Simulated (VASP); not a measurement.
A calculation with VASP 6.6.1 of NbRh (ASE script, structure from a P1 CIF):

The input run.py:

```python
from ase.calculators.vasp import Vasp
from ase.dft.bandgap import bandgap
from ase.io import read

atoms = read('NbRh.cif')
calc = Vasp(
    directory='calc',
    xc='pbe',
    pp='PBE',
    setups='recommended',
    prec='Accurate',
    encut=520,
    ediff=1e-07,
    ismear=0,
    sigma=0.1,
    lreal=False,
    lasph=True,
    nelm=100,
    algo='Fast',
    isif=2,
    lwave=False,
    lcharg=False,
    kpts=[9, 9, 7],
    gamma=True,
)
atoms.calc = calc

print('energy (eV):', atoms.get_potential_energy())
print('free energy (eV):', atoms.get_potential_energy(force_consistent=True))
print('forces (eV/A):')
print(atoms.get_forces())
print('stress (eV/A^3, Voigt):', atoms.get_stress())
print('Fermi level (eV):', calc.get_fermi_level())
gap, top, bottom = bandgap(calc)
print('band gap (eV):', gap, 'from (spin, k, band)', top, 'to', bottom)
```

The input NbRh.cif:

```cif
data_NbRh
_cell_length_a 2.84200000
_cell_length_b 2.84200000
_cell_length_c 3.80900000
_cell_angle_alpha 90.00000000
_cell_angle_beta 90.00000000
_cell_angle_gamma 90.00000000
_space_group_name_H-M_alt 'P1'
_space_group_name_Hall 'P 1'
_space_group_IT_number 1
loop_
_space_group_symop_operation_xyz
'x,y,z'
loop_
_atom_site_label
_atom_site_type_symbol
_atom_site_symmetry_multiplicity
_atom_site_Wyckoff_symbol
_atom_site_fract_x
_atom_site_fract_y
_atom_site_fract_z
_atom_site_occupancy
Rh1 Rh 1 a 0.5000000000 0.5000000000 0.5000000000 1
Nb1 Nb 1 a 0.0000000000 0.0000000000 0.0000000000 1
```

Potentials or basis: VASP PAW PBE potentials, release 64 (Rh_pv, Nb_sv).

Command:

```bash
$ python run.py
```

Question: Write the same calculation in another form: native input, structure from a POSCAR.

Answer: As run:

The input INCAR:

```
SYSTEM = NbRh
ALGO     = Normal         ! electronic algorithm
EDIFF    = 1E-6           ! SCF threshold, eV
ENCUT    = 520            ! plane-wave cutoff, eV
GGA      = PE             ! functional
ISIF     = 2              ! what is computed and relaxed
ISMEAR   = 0              ! smearing method
LASPH    = .True.         ! aspherical terms in the spheres
LCHARG   = .False.        ! write CHGCAR
LREAL    = .False.        ! projectors in reciprocal space
LWAVE    = .False.        ! write WAVECAR
NELM     = 60             ! most SCF steps
PREC     = Accurate       ! precision mode
SIGMA    = 0.1            ! smearing width, eV
```

KPOINTS

```
k-points
0
Gamma
  9 9 7
  0 0 0
```

The input POSCAR:

```
NbRh
2.842
    1.000000000000      0.000000000000      0.000000000000
    0.000000000000      1.000000000000      0.000000000000
    0.000000000000      0.000000000000      1.340253342716
Rh Nb
1 1
Direct
    0.5000000000      0.5000000000      0.5000000000
    0.0000000000      0.0000000000      0.0000000000
```

Potentials or basis: VASP PAW PBE potentials, release 64 (Rh_pv, Nb_sv).

The run is started by

```sh
$ cat potpaw_PBE.64/Rh_pv/POTCAR potpaw_PBE.64/Nb_sv/POTCAR > POTCAR
$ mpirun -np 1 vasp_std > vasp.out
```

Both were run:

|  | ASE script, structure from a P1 CIF | native input, structure from a POSCAR |
| --- | --- | --- |
| Pressure | 7.0 GPa | 7.0 GPa |
| Band gap on the k mesh | none (metal or under the smearing width) | none (metal or under the smearing width) |

Keys that steer only the numerical path or the files written may differ.

Cost: of two timed runs behind this (PBE single point; inputs of 2 atoms), the shorter needed 19 s of wall time and the longer 38 s, on one MPI rank of Intel Xeon Platinum 8488C (Sapphire Rapids). The hosts were shared, so the times are rough.
